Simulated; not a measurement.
## LaIr3B2

Computed with an electronic-structure code (plane waves, PAW, 420 eV cutoff): HSE06, scalar-relativistic, no spin polarisation, Γ-centred 4×4×8 mesh, 0.05 eV Gaussian smearing. The datasets are the program's generated set soft_2.

```
CELL_PARAMETERS angstrom
5.65537 0.00000 0.00000
-2.82769 4.89769 0.00000
0.00000 0.00000 2.95282
ATOMIC_POSITIONS crystal
La 0.00000 0.00000 0.00000
B 0.33333 0.66667 0.00000
B 0.66667 0.33333 0.00000
Ir 0.50000 0.00000 0.50000
Ir 0.50000 0.50000 0.50000
Ir 0.00000 0.50000 0.50000
```

The chain of runs began from a cell as deposited in COD, expanded in volume. The relaxation kept the space group but changed the cell's proportions, one axis by 5 % at equal volume, so the results may not describe the measured structure. The database's entry of this formula in the relaxed cell's space group, P6/mmm, has axes of 5.543 × 5.543 × 3.116 Å and 13.82 Å³/atom (1980), the relaxed one 5.655 × 5.655 × 2.953 Å and 13.63.

The volume is at zero pressure for this level.

The cell has space group P6/mmm (read at 0.01 Å). In it the stress is 0.01, 0.01, -0.01, 0.00, 0.00, 0.00 GPa and the largest force component 0.000 eV/Å. Each change below starts from this cell, without further relaxation. Stress is in GPa, positive in compression, in the order xx, yy, zz, yz, xz, xy; energies are counted from the cell above and are free energies with the smearing's entropy, which match forces and stress in a metal.

**Question.** What happens when atom 1 (La) is moved by 0.05 Å along y?

**Answer.** The energy changes by 9.8 meV per cell, and the force on it along the shift is -0.394 eV/Å (−F/u = 7.89 eV/Å²). Stress: 0.06, 0.15, 0.05, 0.00, 0.00, 0.00.
```tsv
atom	Fx (eV/Å)	Fy	Fz
La1	0.000	-0.394	0.000
B2	0.000	0.036	0.000
B3	0.000	0.026	0.000
Ir4	0.000	0.033	0.000
Ir5	0.067	0.150	0.000
Ir6	-0.067	0.150	0.000
```
In a harmonic crystal the energy would rise by −½F·u = ½ × 7.89 × 0.05² eV = 9.9 meV, which matches.

**Question.** A single strain component, atoms carried along, gave the stress -1.35, -4.75, -1.48, 0.00, 0.00, 0.00. Which component, and about how large?

**Answer.** An engineering strain of 1 % in yy; the energy changes by 12.3 meV per cell.

No spin–orbit coupling, a notable omission for heavy elements. Pressures of hybrids are less tightly converged. For a metal under a hybrid functional this mesh is coarse.

Timing: 3 timed runs behind this (HSE06 single point; inputs of 6 atoms) took 81 s to 7.4 min of wall time each, on 4 threads of Intel Xeon Platinum 8488C (Sapphire Rapids). Launch command: `dft run input.yaml --threads 4 --pin off --max-ram 8192MiB --backend cpu --events-out ev --progress --plain --runs-dir out`. The hosts were shared, and the program was a development build.
